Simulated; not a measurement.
Free-standing chains of the atoms of TiB, named by their start (strip: triangular double chain, ladder: square double chain); atoms and period are relaxed, and energies count from relaxed bulk TiB (F-43m, 15.25 Å³/atom, gap on the mesh 0.00 eV).

These are results of DFT PBE, scalar-relativistic, plane waves, PAW, not measurements.

Cutoff 420 eV, Gaussian smearing of 0.05 eV, energies at zero smearing, symmetry of each start kept, collinear spin where a moment is listed.

```csv
start,atoms,k mesh,excess energy (eV per host atom),period (Å),highest filled level or Fermi level under vacuum (eV),size of the moment (μB per cell)
linear chain,2,1×1×17,2.477,3.937,3.57,0.04
dimerised chain,2,1×1×17,2.477,3.938,3.57,0.04
zigzag chain*,2,1×1×19,1.752,2.427,4.33,0.05
ladder chain,4,1×1×17,1.069,4.097,-,0.00
strip chain,2,1×1×31,1.640,1.996,-,0.03
```

Zero in every row: gap on the mesh (eV).

* ends far from its start.

Each run keeps its start's symmetry and one magnetic start, so lower states can exist. Rows stand on unlike meshes and boxes, so starts that end alike can differ by a few hundredths of an eV per atom.

Cost: 5 runs of about 11 core-minutes in all, on Arm Neoverse V1 (shared hosts).